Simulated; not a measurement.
CuO:

```
CELL_PARAMETERS angstrom
2.34465 -1.71340 0.00000
2.34465 1.71340 0.00000
-0.86055 0.00000 5.05944
ATOMIC_POSITIONS crystal
Cu 0.00320 0.49680 0.00000
Cu 0.49680 0.00320 0.50000
O 0.57140 0.40560 0.25370
O 0.40560 0.57140 0.75370
```

- Program: an electronic-structure code
- Task: relaxation of cell and atoms
- Functional: LDA
- Potentials or basis: built-in PAW
- Cutoff: 420 eV (not typed: the program's choice for these potentials)
- k mesh: 10 × 10 × 5
- Occupations: fermi-dirac, width 0.05 eV
- Spin: no spin polarisation

At the start: volume 10.16 Å³/atom.

Task: How do energy, volume and symmetry change on relaxing?

Result: It ends after 22 steps and the volume is 10.27 Å³/atom (+1.0 %); space group P4_2/mmc (No. 131, to 0.05 Å).

Step by step:
```tsv
step	energy change (eV)	largest force (eV/Å)	volume (Å³)
1	0.0000	0.7899	40.65
2	-0.0856	0.6375	39.81
3	-0.1705	0.1129	38.91
4	-0.1954	0.0121	39.93
5	-0.1999	0.0578	40.68
6	-0.2046	0.0021	40.32
7	-0.2044	0.0001	40.40
8	-0.2276	0.0021	40.40
9	-0.2395	0.0037	40.72
10	-0.2400	0.0007	40.92
11	-0.2402	0.0002	40.88
12	-0.2498	0.0013	40.88
13	-0.2521	0.0007	41.00
14	-0.2522	0.0002	41.03
15	-0.2543	0.0003	41.03
16	-0.2548	0.0010	41.05
17	-0.2548	0.0008	41.06
18	-0.2550	0.0009	41.06
19	-0.2550	0.0002	41.06
20	-0.2552	0.0001	41.06
21	-0.2552	0.0005	41.06
22	-0.2552	0.0004	41.06
```

Final structure:
```
Cu O
1.0
     2.01420   -2.01552    0.15887
     2.01420    2.01552    0.15887
    -0.39645    0.00000    5.02622
Cu O
2 2
Direct
  0.99425 0.49425 0.00185
  0.49425 0.99425 0.50185
  0.49427 0.49423 0.25185
  0.49423 0.49427 0.75185
```

Caveat: the plane-wave basis is chosen anew once the cell has moved, so the energies of steps on either side of that aren't comparable; the pressure holds a Pulay correction of +0.9 GPa for the finite cutoff; the run has no spin polarisation; the PAW data sets come from PBE, with cores solved anew for the run's functional, which leaves a small shift of forces and pressure.

Time and hardware: the LDA cell relaxation behind this (4 atoms in its input) took 2.6 min (wall time) on 2 threads of Arm Neoverse V2, with a peak memory of 0.41 GiB. The command was `dft run input.yaml --threads 2 --pin off --max-ram 5632MiB --backend cpu --events-out ev --progress --plain --runs-dir out`. The host was shared, and the program was a development build.
